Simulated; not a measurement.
Input and command of a calculation (plane waves; scalar-relativistic PAW potentials unless the input names others):

```yaml
crystal:
  lattice:
    - [3.5117930625, 2.02753467, 6.1938529458]
    - [-3.5117930625, 2.02753467, 6.1938529458]
    - [0.0, -4.05506934, 6.1938529458]
  atoms:
    - { symbol: Na, position: [0.80074757, 0.80074757, 0.80074757] }
    - { symbol: Na, position: [0.5, 0.5, 0.5] }
    - { symbol: Na, position: [0.19925243, 0.19925243, 0.19925243] }
    - { symbol: "Y", position: [0.0, 0.0, 0.0] }
    - { symbol: Cl, position: [0.22195533, 0.62730978, 0.89064587] }
    - { symbol: Cl, position: [0.89064587, 0.22195533, 0.62730978] }
    - { symbol: Cl, position: [0.62730978, 0.89064587, 0.22195533] }
    - { symbol: Cl, position: [0.37269022, 0.10935413, 0.77804467] }
    - { symbol: Cl, position: [0.10935413, 0.77804467, 0.37269022] }
    - { symbol: Cl, position: [0.77804467, 0.37269022, 0.10935413] }
basis:
  ecutwfc: 420
kpoints:
  mp_grid: { grid: [6, 6, 6] }
hamiltonian:
  xc: pbe
scf:
  occupations: { method: gaussian, width: 0.02 }
  max_iter: 5
output:
  forces: true
  eigenvalues: true
  stress: true
```

```bash
dft run input.yaml --threads 2 --pin off --max-ram 5120MiB --backend cpu --events-out ev --progress --plain --runs-dir out
```

Abridged log:
```
Basis set: ecut = 420 eV, 5151 PW (Γ), exchange–correlation on 100×100×100 points (8 copies of the dense FFT grid, shifted against one another)
Bands: 50, of which v1, the nominal top of the filled ones, is band 40 counted from 1 (39 counted from 0)
Symmetry: 6 space group operations
k-points: 40 of 216
SCF iter   1: F=—  HF=-14805.086194 eV  |F-HF|=—  |Δ(HF+E_count)|=         —  Δρ=4.50e-4  dr2=5.61e-4  ethr=1.77e-3  ⟨swp⟩=7.2  Hψ=8755  notcnv=0  defer=3
SCF iter   2: F=—  HF=-14805.085808 eV  |F-HF|=—  |Δ(HF+E_count)|=   3.86e-4  Δρ=2.50e-4  dr2=1.52e-4  ethr=7.01e-7  ⟨swp⟩=2.1  Hψ=4076  notcnv=0  defer=166
SCF iter   3: F=—  HF=-14805.085793 eV  |F-HF|=—  |Δ(HF+E_count)|=   1.49e-5  Δρ=4.96e-5  dr2=1.00e-5  ethr=1.90e-7  ⟨swp⟩=7.1  Hψ=6933  notcnv=0
automatic band count: iteration 3 solves 49 bands in place of 50: the levels show a gap, and the empty bands left out lie too high to hold charge; the band table lists the bands solved (type scf.n_extra_bands for more)
SCF iter   4: F=—  HF=-14805.085799 eV  |F-HF|=—  |Δ(HF+E_count)|=   5.74e-6  Δρ=1.69e-5  dr2=1.11e-6  ethr=1.25e-8  ⟨swp⟩=3.2  Hψ=5534  notcnv=0
SCF iter   5: F=-14805.085799 eV  HF=-14805.085799 eV  |F-HF|=6.52e-8  |Δ(HF+E_count)|=   7.60e-7  Δρ=4.99e-6  dr2=9.97e-8  ethr=1.25e-10  ⟨swp⟩=11.1  Hψ=11296  notcnv=0
automatic band count: iteration 5 solves 50 bands in place of 49: the SCF can't look for a level among the bands left out, or has no iteration left to take one in, so it keeps every band
SCF 1 converged in 5 iterations: F = -14805.085799 eV  dr2 = 9.97e-8
SCF converged after 5 iterations
Free energy (F): -14805.085799 eV
Harris-Foulkes:  -14805.085799 eV  (|F-HF|=6.52e-8)
Internal energy: -14805.085799 eV  (E = F + TS)
E sigma→0 (E₀):  -14805.085799 eV
Fermi energy:    3.567980 eV
--- Forces (eV/Å), atoms counted from 1 ---
  atom   1  Na     0.00000000     0.00000000     0.00228204
  atom   2  Na     0.00000000     0.00000000     0.00000000
  atom   3  Na     0.00000000     0.00000000    -0.00228204
  atom   4  Y      0.00000000     0.00000000     0.00000000
  atom   5  Cl     0.01277687     0.00043646     0.05929654
  atom   6  Cl    -0.00676642     0.01084686     0.05929654
  atom   7  Cl    -0.00601045    -0.01128332     0.05929654
  atom   8  Cl     0.00601045     0.01128332    -0.05929654
  atom   9  Cl     0.00676642    -0.01084686    -0.05929654
  atom  10  Cl    -0.01277687    -0.00043646    -0.05929654
--- Stress (GPa, compression-positive) ---
        1.020587       0.000000       0.000000
        0.000000       1.020587       0.000000
        0.000000       0.000000       1.027521
  P = ⅓ Tr σ = 1.0229 GPa (10.229 kbar)
```

One setting here is unusual or wrong in general: too few SCF iterations (scf.max_iter: not typed → 5). For this cell it did little harm to the result: the run converged in 5 SCF iterations (reference: 6) with an energy at zero smearing within 0.01 meV/atom of the reference's, pressure 1.02 GPa, largest force 0.061 eV/Å, gap on the mesh 5.32 eV. A reference run from the same start on usual settings converged with pressure 1.02 GPa, largest force 0.061 eV/Å, gap on the mesh 5.32 eV.

It took 13 s on 2 threads of Arm Neoverse V2, on a shared host, peak memory 0.73 GiB.